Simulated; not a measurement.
Input of a run:

Contents of input.yaml:

```yaml
crystal:
  lattice:
    - [0.0, 2.9, 2.9]
    - [2.9, 0.0, 2.9]
    - [2.9, 2.9, 0.0]
  atoms:
    - { symbol: Sn, position: [0.5, 0.5, 0.5] }
    - { symbol: S, position: [0.0, 0.0, 0.0] }
hamiltonian:
  xc: pbesol
  pseudopotentials: { kind: paw }
kpoints:
  mp_grid: { grid: [8, 8, 8] }
scf:
  occupations: { method: fixed }
output:
  eigenvalues: true
dielectric:
  method: response
```

Potentials or basis: built-in PAW.

Launch:

```console
$ dft run input.yaml --threads 2 --pin off --max-ram 5632MiB --backend cpu --events-out ev --progress --plain --runs-dir out
```

(1) Estimate the band gap on the k mesh.

## Answers

(1) 0.66 eV, indirect (least direct gap 0.72 eV).

Caveat: spin-orbit coupling is left out, which moves the levels of the heavy elements.

Cost: the run behind this (2 atoms in its input) needed 79 s of wall time on 2 threads of Arm Neoverse V1, with a peak memory of 1.3 GiB. The host was shared, so the time is rough. The program was a development build.
